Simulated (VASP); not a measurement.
# Settings for Ni: electron localisation function

Ni, Fm-3m (no. 225), 1 atom in the cell. LDA, electron localisation function; PAW potentials Ni (LDA set). VASP 6.6.1.

Wanted: ELF at bond middles within 0.01 by Fourier interpolation.

POSCAR:
```
Ni
1.0
    0.0000000000      1.7375729330      1.7375729330
    1.7375729330      0.0000000000      1.7375729330
    1.7375729330      1.7375729330      0.0000000000
Ni
1
Direct
    0.0000000000      0.0000000000      0.0000000000
```

The series start from Cutoff ENCUT (eV): 500; k mesh: 10 × 10 × 10; PREC: Accurate; SCF threshold EDIFF (eV): 1e-6. Each series keeps the choices made before it, and each single choice may use up half of a tolerance.

## Cutoff ENCUT (eV)

| Cutoff ENCUT (eV) | ELF at bond middles, largest deviation (by Fourier interpolation) | SCF iterations | Time (s) |
|---|---|---|---|
| 300 | 0.007 | 14 | 3.2 |
| 400 | 0.004 | 14 | 3.3 |
| 500 | 0.003 | 14 | 4.7 |
| 700 (reference) | 0.000 | 14 | 6.4 |

## k mesh

| k mesh | ELF at bond middles, largest deviation (by Fourier interpolation) | SCF iterations | Time (s) |
|---|---|---|---|
| 5 × 5 × 5 | 0.004 | 12 | 1.4 |
| 7 × 7 × 7 | 0.002 | 12 | 2.0 |
| 10 × 10 × 10 | 0.003 | 14 | 3.3 |
| 14 × 14 × 14 (reference) | 0.000 | 12 | 5.4 |

## PREC

| PREC | ELF at bond middles, largest deviation (by Fourier interpolation) | SCF iterations | Time (s) |
|---|---|---|---|
| Normal | 0.000 | 12 | 1.4 |
| Accurate (reference) | 0.000 | 12 | 1.4 |

## SCF threshold EDIFF (eV)

| SCF threshold EDIFF (eV) | ELF at bond middles, largest deviation (by Fourier interpolation) | SCF iterations | Time (s) |
|---|---|---|---|
| 0.001 | 0.001 | 10 | 1.1 |
| 0.0001 | 0.000 | 11 | 1.2 |
| 1e-6 (reference) | 0.000 | 12 | 1.4 |

## Question

The rows run from the loosest to the tightest. For each series: choose the loosest value from which every tighter one stays within half of the tolerance.

## Answer

- Cutoff ENCUT (eV): 400
- k mesh: 5 × 5 × 5
- PREC: Normal
- SCF threshold EDIFF (eV): 0.001

- PREC: the looser choice saves no time here (1.4 s against 1.4 s for Accurate).

## All choices together

| Input | ELF at bond middles, largest deviation (by Fourier interpolation) | Time (s) |
|---|---|---|
| program defaults, k points 0.5 per Å apart (naive) | 0.006 | 1.2 |
| chosen settings | 0.008 | 1.1 |
| reference settings throughout | 0.000 | 11 |

The tolerance is met.

The naive input against the chosen one: 7 × 7 × 7 k points instead of 5 × 5 × 5; PREC left to the program instead of Normal; ENCUT left to the program instead of 400; EDIFF left to the program instead of 0.001; ISMEAR left to the program instead of 0; SIGMA left to the program instead of 0.05; LASPH left to the program instead of yes; LMAXMIX left to the program instead of 4.

Values of the reference run: ELF at bond middles: 0.2306 by Fourier interpolation.

## The input

INCAR:
```
PREC     = Normal         # precision mode
ENCUT    = 400            # plane-wave cutoff, eV
EDIFF    = 0.001          # SCF threshold, eV
ISMEAR   = 0              # smearing method
SIGMA    = 0.05           # smearing width, eV
LASPH    = True           # aspherical terms in the spheres
LREAL    = False          # projectors in reciprocal space
ALGO     = Normal         # electronic algorithm
NELM     = 120            # most SCF steps
LWAVE    = False          # write WAVECAR
LCHARG   = False          # write CHGCAR
NBANDS   = 15             # bands
GGA      = CA             # functional
ISPIN    = 2              # spin polarisation
MAGMOM   = 1              # initial moments
LMAXMIX  = 4              # l up to which the mixer works
LELF     = True           # ELF
NPAR     = 1             
```

KPOINTS:
```
Automatic mesh
0
Gamma
  5 5 5
  0 0 0
```

Commands:
```
cat potpaw_LDA.64/Ni/POTCAR > POTCAR
mpirun -np 2 vasp_std > vasp.out
```

The naive input happens to agree within the tolerance here, in 1.2 s.

Limits: with spin, the values are those of spin up; midway between neighbours spin down has 0.308.

The chosen input took VASP 6.6.1 1.1 s on 2 cores (Intel Xeon 6975P-C (Granite Rapids)), a shared host.

## An input that fails: ELF asked with k-point parallelism

VASP's message: ELF: KPAR>1 not implemented, sorry.

Changes against the starting input:
```
+ KPAR = 2
```
